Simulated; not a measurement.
Ga₂Se₃ under uniaxial strain: field gradients at the nuclei

Cell: an entry of the Crystallography Open Database (COD) whose atoms were relaxed with PBE, the cell held.

```
CELL_PARAMETERS angstrom
3.33000 -5.82500 0.00000
3.33000 5.82500 0.00000
-2.07131 0.00000 6.32971
ATOMIC_POSITIONS crystal
Ga 0.21780 0.72261 0.99518
Ga 0.72261 0.21780 0.49518
Ga 0.58607 0.41480 0.99833
Ga 0.41480 0.58607 0.49833
Se 0.62417 0.09658 0.10601
Se 0.09658 0.62417 0.60601
Se 0.24950 0.40617 0.11196
Se 0.40617 0.24950 0.61196
Se 0.95105 0.79086 0.14093
Se 0.79086 0.95105 0.64093
```

Atoms are numbered from 1 in the order listed; like atoms form one site, named after its first atom.

Method: Kohn–Sham DFT, PBE, plane waves and PAW, scalar-relativistic, 420 eV cutoff, Γ-centred 8×8×7 k-points, Fermi–Dirac smearing 0.02 eV.

The cell is stretched along z (the third Cartesian axis of the run's cell), x and y held, and the ions relax again each time.

4 of the 5 sets of like atoms are followed.

```
strain along z (%)  Ga1: V along z (10²¹ V/m²)  Se5: V along z (10²¹ V/m²)  Se7: V along z (10²¹ V/m²)  Se9: V along z (10²¹ V/m²)
                -3                        0.35                        4.38                        3.87                      -19.35
                -2                        0.44                        5.24                        4.63                      -18.42
                -1                        0.50                        6.11                        5.42                      -17.50
                 0                        0.77                        6.75                        6.07                      -17.00
                +1                        0.98                        7.37                        6.61                      -16.61
                +2                        1.23                        7.97                        7.19                      -16.21
                +3                           ?                           ?                           ?                           ?
```

(1) Estimate the row at +3 % from the others.

Answers

(1) Ga1: 1.40; Se5: 8.65; Se7: 7.83; Se9: -15.83. Worked for Ga1: a straight line through the other 6 rows has a slope of 0.180 × 10²¹ V/m² per per cent of strain and gives 1.34 at +3 %, against 1.40 from the run; the rows don't lie on one smooth curve, and relaxations that stop at forces of about 0.02 eV/Å can cause such scatter. Worked for Se5: a straight line through the other 6 rows has a slope of 0.714 × 10²¹ V/m² per per cent of strain and gives 8.81 at +3 %, against 8.65 from the run; over all rows the step per per cent runs from 0.85 at the compressed end to 0.67 at the stretched end, so the response isn't a straight line.

Cost: 7 timed runs behind this (inputs of 10 atoms) needed 1.7 to 2.6 min of wall time each (median 2 min), on 4 threads of AMD EPYC 9R14 (Zen 4). Launch command: `dft run input.yaml --threads 4 --pin off --max-ram 8192MiB --backend cpu --events-out ev --progress --plain --runs-dir out`. The hosts were shared, so the times are rough. The program was a development build.
